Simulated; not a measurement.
# ZrB: a vibration from a frozen displacement

Method: DFT PBE, scalar-relativistic, plane waves, PAW. Settings: plane waves to 420 eV, k-mesh 18×18×18 (Γ-centred), Gaussian smearing 0.15 eV. No spin polarisation. Energies are free energies at this smearing, counted from the undisturbed cell; pressure is positive in compression.

Reference structure (as given, not relaxed at this level; it stands at 34.8 GPa, and it needn't be the usual structure):

```
Zr B
1.0
     0.00000    2.32500    2.32500
     2.32500    0.00000    2.32500
     2.32500    2.32500    0.00000
Zr B
1 1
Direct
  0.00000 0.00000 0.00000
  0.50000 0.50000 0.50000
```

Every Zr atom is moved by x along the Cartesian unit vector (0.000, -0.707, -0.707); the cell and all other atoms stay fixed. The cell's volume is 25.14 Å³; the moved atoms weigh 91.224 u together and the others 10.810 u. Some rows repeat others by symmetry and weren't run.

```
  x (Å)  ΔE (meV/cell) total force on the moved atoms along the move (eV/Å) pressure (GPa)
-0.5000        1393.03                                                5.6898         48.9943
-0.4375        1058.43                                                4.9981         45.7282
-0.3750         769.44                                                4.2506         42.8718
-0.3125         527.15                                                3.5037         40.4479
-0.2500         331.73                                                2.7480         38.4321
-0.1875         183.25                                                2.0055         36.8455
-0.1250          80.32                                                1.2975         35.7134
-0.0625          19.96                                                0.6396         35.0476
 0.0000           0.00                                                0.0000         34.8256
 0.0625          19.96                                               -0.6396         35.0476
 0.1250          80.32                                               -1.2975         35.7134
 0.1875         183.25                                               -2.0055         36.8455
 0.2500         331.73                                               -2.7480         38.4321
 0.3125         527.15                                               -3.5037         40.4479
 0.3750         769.44                                               -4.2506         42.8718
 0.4375        1058.43                                               -4.9981         45.7282
 0.5000        1393.03                                               -5.6898         48.9943
```

Question: What frequency belongs to this motion?

Answer: The force constant is k = −dF/dx = 10.234 eV/Å², from the parabola through x = -0.0625, 0 and 0.0625. In every cell the moved atoms swing against the rest, so the mass is μ = m₁m₂/(m₁ + m₂) = 9.665 u, and ν̃ = 521.5 cm⁻¹ × √(|k|/μ) = 537 cm⁻¹, at this cell's pressure of 34.8 GPa. To first order in x, and within 1 %, the force on every atom lies along the move and, within each of the two groups, in proportion to the atom's mass, so this is itself a mode at the zone centre of this cell.

Question: How far does the harmonic law reach?

Answer: At x = -0.500 Å, kx²/2 = 1279.30 meV against the computed 1393.03 meV (+8.9 %): the well stiffens in this direction at large amplitude.

Question: The pressure changes with x². What does that say about the frequency under compression?

Answer: With E = k(V)x²/2, k ∝ V^(−2γ) and x scaling with the cell as V^(1/3), P − P0 = −∂E/∂V = (2γ − 2/3) ΔE/V. At x = 0.1250 Å, V(P − P0) = 25.14 × 0.88784 / 160.2 eV = 139.29 meV and ΔE = 80.32 meV, so γ = 1/3 + V(P − P0)/(2ΔE) = 1.20. This is the Grüneisen parameter of the motion under uniform scaling of the cell: shrinking the cell evenly by 1 % in volume raises the frequency by about 1.20 %.

In a metal these slopes depend on the k mesh and the smearing.

Cost: 9 of the runs behind this (PBE single point; inputs of 2 atoms) took 4.6 to 40 s of wall time each (median 28 s), on one thread of Arm Neoverse V1. Launch command: `dft run input.yaml --threads 1 --pin off --max-ram 2560MiB --backend cpu --events-out ev --progress --plain --runs-dir out`. The hosts were shared, so the times are rough. The program was a development build.
